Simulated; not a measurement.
## ScTe: Electric field gradients

The cell is a COD entry (perhaps calculated rather than measured), whose atoms a relaxation with PBE at fixed cell left in place.

```cif
data_structure
_symmetry_space_group_name_H-M 'P 1'
_symmetry_Int_Tables_number 1
_cell_length_a 4.1220
_cell_length_b 4.1220
_cell_length_c 6.7350
_cell_angle_alpha 90.000
_cell_angle_beta 90.000
_cell_angle_gamma 120.000
_cell_volume 99.10
loop_
_atom_site_label
_atom_site_type_symbol
_atom_site_fract_x
_atom_site_fract_y
_atom_site_fract_z
_atom_site_occupancy
Sc1 Sc 0.00000 0.00000 0.00000 1
Sc2 Sc 0.00000 0.00000 0.50000 1
Te3 Te 0.33333 0.66667 0.25000 1
Te4 Te 0.66667 0.33333 0.75000 1
```

Atoms are numbered from 1 in the order listed; like atoms form one site, named after its first atom.

Computed with an electronic-structure code: DFT, PBE, plane waves and PAW, scalar-relativistic, 420 eV cutoff, Γ-centred 8×8×4 k-points, Fermi–Dirac smearing 0.05 eV.

Conventions: |V_zz| ≥ |V_yy| ≥ |V_xx|, η = (V_xx − V_yy)/V_zz, C_Q = eQV_zz/h.

45Sc: I = 7/2, Q = -220.0 mb. Quadrupole moments are those of Pyykkö's year-2017 table.

Q: Give the quadrupolar parameters of the distinct sites.

A: 

| site | atoms (order as listed) | first shell | V_xx, V_yy, V_zz (10²¹ V/m²) | η | C_Q (MHz) |
| --- | --- | --- | --- | --- | --- |
| Sc | 1, 2 | 6 Te at 2.92 Å, 2 Sc at 3.37 Å | 1.53, 1.53, -3.06 | 0.00 | 16.3 |
| Te | 3, 4 | 6 Sc at 2.92 Å | -0.78, -0.78, 1.56 | 0.00 | – |

An axis of threefold or higher order runs through Sc and Te, so V_zz lies along it and η is zero.

Te has no stable isotope with a ground-state quadrupole moment in the table, so no C_Q is given.

The run finds no gap above 0.1 eV (a metal, or nearly one), so the gradients can move by 10 % or more with the k-mesh. Without spin–orbit coupling the gradients at and beside Te can be off by some per cent, at some sites by more.

The run behind this (4 atoms in its input) needed 9.5 s on one thread of Arm Neoverse V1. The command was `dft run input.yaml --threads 1 --pin off --max-ram 2560MiB --backend cpu --events-out ev --progress --plain --runs-dir out`. The host was shared, so the time is rough. The program was a development build.
